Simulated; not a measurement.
**CaMg: a vibration from a frozen displacement**

Theory: DFT r2SCAN, scalar-relativistic, plane waves, PAW. Settings: plane waves to 500 eV, k-mesh 12×12×12 (Γ-centred), Gaussian smearing 0.15 eV. No spin polarisation. Energies are free energies at this smearing, counted from the undisturbed cell; pressure is positive in compression.

The starting cell (as given, not relaxed at this level; it stands at 0.0 GPa, and it needn't be the usual structure):

```
Ca Mg
1.0
     4.02737    0.00000    0.00000
     0.00000    4.02737    0.00000
     0.00000    0.00000    3.86162
Ca Mg
1 1
Cartesian
  0.0000 0.0000 1.9308
  2.0137 2.0137 0.0000
```

Every Mg atom is moved by x along the Cartesian unit vector (0.707, 0.707, 0.000); the cell and all other atoms stay fixed. The cell's volume is 62.63 Å³; the moved atoms weigh 24.305 u together and the others 40.078 u.

| x (Å) | ΔE (meV/cell) | total force on the moved atoms along the move (eV/Å) | pressure (GPa) |
| --- | --- | --- | --- |
| -0.1000 | 12.31 | 0.2469 | 0.0792 |
| -0.0500 | 3.07 | 0.1230 | 0.0308 |
| 0.0000 | 0.00 | 0.0000 | 0.0146 |
| 0.0750 | 6.92 | -0.1848 | 0.0509 |

**Question.** What frequency belongs to this motion?

**Answer.** The force constant is k = −dF/dx = 2.462 eV/Å², from the parabola through x = -0.0500, 0 and 0.0750. In every cell the moved atoms swing against the rest, so the mass is μ = m₁m₂/(m₁ + m₂) = 15.130 u, and ν̃ = 521.5 cm⁻¹ × √(|k|/μ) = 210 cm⁻¹. To first order in x, and within 1 %, the force on every atom lies along the move and, within each of the two groups, in proportion to the atom's mass, so this is itself a mode at the zone centre of this cell.

**Question.** How far does the harmonic law reach?

**Answer.** At x = -0.100 Å, kx²/2 = 12.31 meV against the computed 12.31 meV (+0.0 %): the well is still close to harmonic there.

In a metal these slopes depend on the k mesh and the smearing.

Timing: 4 of the runs behind this (r2SCAN single point; inputs of 2 atoms) took 7.8 to 19 s of wall time each, on one thread (processor not recorded). Launch command: `dft run input.yaml --threads 1 --pin off --max-ram 1228MiB --backend cpu --events-out ev --progress --plain --runs-dir out`. The program was a development build.
